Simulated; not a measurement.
The cell is COD entry 1524619, as deposited and not checked against the literature; nothing was relaxed. It differs from other determinations.

Cu3Pd: DFT, PBE, all-electron LAPW, scalar-relativistic.

```yaml
crystal:
  lattice:
    - [3.722, 0.0, 0.0]
    - [0.0, 3.722, 0.0]
    - [0.0, 0.0, 3.722]
  atoms:
    - { symbol: Cu, position: [0.0, 0.5, 0.5] }
    - { symbol: Cu, position: [0.5, 0.0, 0.5] }
    - { symbol: Cu, position: [0.5, 0.5, 0.0] }
    - { symbol: Pd, position: [0.0, 0.0, 0.0] }
kpoints:
  mp_grid: { grid: [9, 9, 9] }
  band_path:
    path:
      - [0.0, 0.0, 0.0]
      - [0.0, 0.5, 0.0]
      - [0.5, 0.5, 0.0]
      - [0.0, 0.0, 0.0]
      - [0.5, 0.5, 0.5]
      - [0.0, 0.5, 0.0]
      - [0.5, 0.5, 0.5]
      - [0.5, 0.5, 0.0]
    npoints: 8
scf:
  occupations: { method: fermi_dirac, width: 0.05 }
hamiltonian:
  xc: pbe
  pseudopotentials: { kind: all_electron, lapw: { basis_error: 0.0005 } }
output:
  forces: true
  stress: true
  eigenvalues: true
  populations: true
  dos: { projected: true, de: 0.2, e_range: [-14, 8] }
```

Output:

```
Cu: projections on atomic orbitals take those of the free atom 1s2 2s2 2p6 3s2 3p6 3d10 4s1, of charge +0.00 (hamiltonian.pseudopotentials.projection_atoms)
Pd: projections on atomic orbitals take those of the free atom 1s2 2s2 2p6 3s2 3p6 3d10 4s2 4p6 4d10, of charge +0.00 (hamiltonian.pseudopotentials.projection_atoms)
LAPW: plane waves up to 8.965 Å⁻¹, error target 5.0e-4 eV per atom; small_component_spin mean_spin; Cu in spheres of 1.298 Å, 19 of its electrons in bands, Dirac shells []; Pd in spheres of 1.334 Å, 28 of its electrons in bands, Dirac shells []
Engine: dft
Pseudopotentials: kind: all_electron
Pseudopotential: Cu, LAPW, valence charge 19, Koelling and Harmon's equation, gaussian nucleus
Pseudopotential: Pd, LAPW, valence charge 28, Koelling and Harmon's equation, gaussian nucleus
Functional definition: PBE
  parameter kappa = 0.804
  parameter beta = 0.06672455060314922
  exchange = pbe_x(kappa = kappa, mu = beta*pi^2/3)
  correlation = pbe_c(beta = beta)
Crystal: 4 atoms, lattice volume = 51.562 Å³
Basis set: ecut = 306.2435916214484 eV, 619 PW (Γ), exchange–correlation at level 2
Bands: 51, of which v1, the nominal top of the filled ones, is band 43 counted from 1 (42 counted from 0)
Symmetry: 48 space group operations
Space group: Pm-3m (ITA 221), of the structure as read, at distance tolerance 3.7e-5 Å
k-points: 35 of 729
Non-local potential: Cu, projectors of the file, none
Non-local potential: Pd, projectors of the file, none
Initial density: superposition of atomic densities (chi_scale 0.1, normalization cell, long waves kept (reshape's long-wave potential 0.00 eV rms))
Initial wavefunctions: plane waves of lowest kinetic energy (no species holds an atomic orbital)
Functional: x = pbe(κ = 0.804, μ = 0.2195149727645171), c = pbe(β = 0.06672455060314922)
iter 1 solved again at ethr=3.12e-3 eV; its pass at ethr=1.00e-1 eV (dr2=2.65e0 eV) is discarded
SCF iter   1: F=—  HF=-272413.574585 eV  |F-HF|=—  |Δ(HF+E_count)|=         —  Δρ=6.33e-2  dr2=2.65e0  ethr=3.12e-3  ⟨swp⟩=2.0  Hψ=12147  notcnv=0
preconditioner: auto → Kerker (q_TF=auto, 2.965 Å⁻¹)  [metal: Δε(μ)=0.040 eV  Ē_g=9.527 eV  σ=0.050 eV  W_gap=0.19  n_scr=26 (ndim 8)  ℏωp=33.9 eV  f_vac=0.000  D(μ)=3.32/eV (n_scr^D=32)]
iter 2 solved again at ethr=2.41e-4 eV; its pass at ethr=3.12e-3 eV (dr2=2.05e-1 eV) is discarded
SCF iter   2: F=—  HF=-272413.319363 eV  |F-HF|=—  |Δ(HF+E_count)|=   2.55e-1  Δρ=1.99e-2  dr2=2.05e-1  ethr=2.41e-4  ⟨swp⟩=2.0  Hψ=9143  notcnv=0
SCF iter   3: F=—  HF=-272410.044579 eV  |F-HF|=—  |Δ(HF+E_count)|=    3.27e0  Δρ=1.21e-2  dr2=5.37e-2  ethr=2.41e-4  ⟨swp⟩=3.0  Hψ=5968  notcnv=0
SCF iter   4: F=—  HF=-272409.994174 eV  |F-HF|=—  |Δ(HF+E_count)|=         —  Δρ=1.22e-2  dr2=1.22e-1  ethr=6.32e-5  ⟨swp⟩=2.0  Hψ=5362  notcnv=0
the basis was enlarged: its passes take 132.8 KiB over the memory plan, 1 of 1 planned eigensolver slots
SCF iter   5: F=—  HF=-272409.963121 eV  |F-HF|=—  |Δ(HF+E_count)|=   3.11e-2  Δρ=7.75e-3  dr2=4.76e-2  ethr=6.32e-5  ⟨swp⟩=2.0  Hψ=4988  notcnv=0
SCF iter   6: F=—  HF=-272409.956512 eV  |F-HF|=—  |Δ(HF+E_count)|=   6.61e-3  Δρ=3.45e-3  dr2=1.20e-2  ethr=5.60e-5  ⟨swp⟩=2.0  Hψ=4996  notcnv=0
SCF iter   7: F=—  HF=-272409.954954 eV  |F-HF|=—  |Δ(HF+E_count)|=   1.56e-3  Δρ=5.38e-4  dr2=1.60e-4  ethr=1.41e-5  ⟨swp⟩=2.0  Hψ=5163  notcnv=0
SCF iter   8: F=—  HF=-272409.954943 eV  |F-HF|=—  |Δ(HF+E_count)|=   1.12e-5  Δρ=1.75e-4  dr2=3.08e-5  ethr=1.88e-7  ⟨swp⟩=2.0  Hψ=5163  notcnv=0
SCF iter   9: F=—  HF=-272409.954942 eV  |F-HF|=—  |Δ(HF+E_count)|=   9.32e-7  Δρ=1.00e-4  dr2=1.40e-5  ethr=3.62e-8  ⟨swp⟩=2.0  Hψ=5163  notcnv=0
SCF iter  10: F=—  HF=-272409.954938 eV  |F-HF|=—  |Δ(HF+E_count)|=   3.80e-6  Δρ=1.93e-5  dr2=3.64e-7  ethr=1.65e-8  ⟨swp⟩=2.0  Hψ=5163  notcnv=0
SCF iter  11: F=-272409.954938 eV  HF=-272409.954938 eV  |F-HF|=3.25e-8  |Δ(HF+E_count)|=   1.47e-7  Δρ=7.82e-6  dr2=2.59e-8  ethr=4.29e-10  ⟨swp⟩=2.0  Hψ=5163  notcnv=0
SCF 1 converged in 11 iterations: F = -272409.954938 eV  dr2 = 2.59e-8
NSCF: frozen V_eff on 57 k-points
SCF converged after 11 iterations
Free energy (F): -272409.954938 eV
Harris-Foulkes:  -272409.954938 eV  (|F-HF|=3.25e-8)
Internal energy: -272409.942306 eV  (E = F + TS)
E sigma→0 (E₀):  -272409.948622 eV
Entropy (-TS):   -0.012632 eV (-3.158 meV/atom)
Fermi energy:    17.313144 eV
--- Per-component energies (eV) ---
  E_band       = -4276.394257
  E_kinetic    = 280720.964579
  E_xc         = -9444.944208
  E_electrostatic = -543685.962677  (all electrons and nuclei)
  E_smearing   = -0.012632  (= −TS)
  E_closure    = 0.000000  (closes the sum)
  E_atoms      = -272394.559454  (free atoms, spherical and without spin; not in F)
  Σ components = -272409.954938   (vs F -272409.954938, Δ=0.00e0)
  Basis errors (estimates in eV, not in F): energy 1.1e-4 per atom: plane waves 9.9e-5 (5.0e-5 summed), levels above the bands 8.7e-105, relativity 1.2e-8, radial functions 1.2e-5, core shells 1.4e-7; eigenvalues (radial functions only) 4.3e-7; not estimated: angular momenta, meshes, grids; target (lapw.basis_error) 5.0e-4; muffin-tin radii Cu 1.298 Å, Pd 1.334 Å
--- Forces (eV/Å), atoms counted from 1 ---
  atom   1  Cu    -0.00000000    -0.00000000     0.00000000
  atom   2  Cu     0.00000000     0.00000000    -0.00000000
  atom   3  Cu    -0.00000000    -0.00000000     0.00000000
  atom   4  Pd    -0.00000000     0.00000000     0.00000000
  max |Σ_I F_I| component: 1.91e-30 eV/Å
--- Stress (GPa, compression-positive) ---
       -0.162420      -0.000000      -0.000000
       -0.000000      -0.162420      -0.000000
       -0.000000      -0.000000      -0.162420
  P = ⅓ Tr σ = -0.1624 GPa (-1.624 kbar)
--- Band table (eV; the first three rows and the last of 35) ---
  k-point 0: bands = ["-307.0969", "-307.0969", "-307.0969", "-307.0883", "-307.0883", "-94.7986", "-94.7895", "-94.7895", "-66.8366", "-52.2096", "-52.2096", "-52.2096", "-52.1567", "-52.1567", "-52.1567", "-52.1492", "-52.1492", "-52.1492", "-32.5724", "-32.5724", "-32.5724", "8.8536", "12.3430", "12.3430", "13.0597", "13.0597", "13.0597", "13.1698", "14.7170", "14.7170", "14.7170", "15.5701", "15.5701", "16.0303", "16.1504", "16.1504", "16.1504", "16.4745", "16.4745", "16.8836", "16.8836", "16.8836", "19.3795", "19.3795", "19.3795", "25.3612", "25.3612", "25.4047", "29.2396", "29.2396", "29.2396"]
  k-point 1: bands = ["-307.0969", "-307.0969", "-307.0969", "-307.0883", "-307.0883", "-94.7983", "-94.7897", "-94.7895", "-66.8366", "-52.2089", "-52.2089", "-52.2083", "-52.1569", "-52.1569", "-52.1567", "-52.1505", "-52.1497", "-52.1497", "-32.5732", "-32.5724", "-32.5724", "9.0006", "12.4000", "12.4122", "13.1015", "13.1088", "13.1088", "13.2120", "14.6694", "14.7543", "14.7543", "15.5297", "15.5843", "15.9923", "15.9975", "15.9975", "16.1505", "16.3985", "16.4311", "16.6436", "16.6436", "16.8808", "18.6382", "19.8253", "19.8253", "25.3382", "25.4129", "26.3894", "28.9134", "29.0610", "29.0610"]
  k-point 2: bands = ["-307.0969", "-307.0969", "-307.0969", "-307.0883", "-307.0883", "-94.7976", "-94.7904", "-94.7895", "-66.8366", "-52.2070", "-52.2070", "-52.2048", "-52.1576", "-52.1576", "-52.1568", "-52.1542", "-52.1508", "-52.1508", "-32.5752", "-32.5724", "-32.5724", "9.4331", "12.5060", "12.6021", "13.2208", "13.2559", "13.2559", "13.3395", "14.5350", "14.8648", "14.8648", "15.4165", "15.5454", "15.5454", "15.6218", "15.8732", "16.1507", "16.1604", "16.2678", "16.2678", "16.3265", "16.8740", "17.2652", "20.8313", "20.8313", "25.2730", "25.4932", "28.0810", "28.0810", "28.2512", "28.5967"]
  k-point 34: bands = ["-307.0969", "-307.0969", "-307.0969", "-307.0883", "-307.0883", "-94.7927", "-94.7924", "-94.7924", "-66.8362", "-52.2371", "-52.1816", "-52.1815", "-52.1815", "-52.1745", "-52.1745", "-52.1394", "-52.1394", "-52.1393", "-32.5772", "-32.5771", "-32.5771", "12.1863", "12.2528", "12.2528", "13.2074", "14.4976", "14.4976", "14.6307", "14.6980", "14.6980", "14.7479", "14.7479", "14.7889", "15.7890", "15.8129", "15.8129", "16.0344", "16.3238", "16.3238", "16.4411", "16.4411", "16.6102", "17.3317", "17.6121", "17.6121", "22.1280", "22.1280", "22.3972", "23.1715", "36.0940", "36.0940"]
--- Löwdin populations: 4 sites ---
  site symbol       q [e]
     0     Cu     28.9238
     1     Cu     28.9238
     2     Cu     28.9238
     3     Pd     45.5237
  spilling = 0.005301 (of n_electrons = 133.000000)
```

populations.tsv:

```
# site	symbol	l	j	q
# orbitals = lowdin
# n_electrons = 133.000000
# spilling = 0.005301
# projection_atom_Cu: 1s2 2s2 2p6 3s2 3p6 3d10 4s1
# projection_atom_Pd: 1s2 2s2 2p6 3s2 3p6 3d10 4s2 4p6 4d10
0	Cu	0_1S	-	1.999994
0	Cu	0_2S	-	1.999696
0	Cu	0_3S	-	1.991886
0	Cu	0_4S	-	1.122700
0	Cu	1_2P	-	5.999999
0	Cu	1_3P	-	5.999329
0	Cu	2_3D	-	9.810151
1	Cu	0_1S	-	1.999994
1	Cu	0_2S	-	1.999696
1	Cu	0_3S	-	1.991886
1	Cu	0_4S	-	1.122700
1	Cu	1_2P	-	5.999999
1	Cu	1_3P	-	5.999329
1	Cu	2_3D	-	9.810151
2	Cu	0_1S	-	1.999994
2	Cu	0_2S	-	1.999696
2	Cu	0_3S	-	1.991886
2	Cu	0_4S	-	1.122700
2	Cu	1_2P	-	5.999999
2	Cu	1_3P	-	5.999329
2	Cu	2_3D	-	9.810151
3	Pd	0_1S	-	2.000000
3	Pd	0_2S	-	1.999995
3	Pd	0_3S	-	1.999920
3	Pd	0_4S	-	1.998522
3	Pd	1_2P	-	6.000000
3	Pd	1_3P	-	5.999989
3	Pd	1_4P	-	5.997890
3	Pd	2_3D	-	9.999998
3	Pd	2_4D	-	9.527369
```

Spin polarisation is left out, and whether a magnetic state lies lower isn't shown here.

The run behind this (4 atoms in its input) took 59 s of wall time on one thread (processor not recorded). The program was a development build.
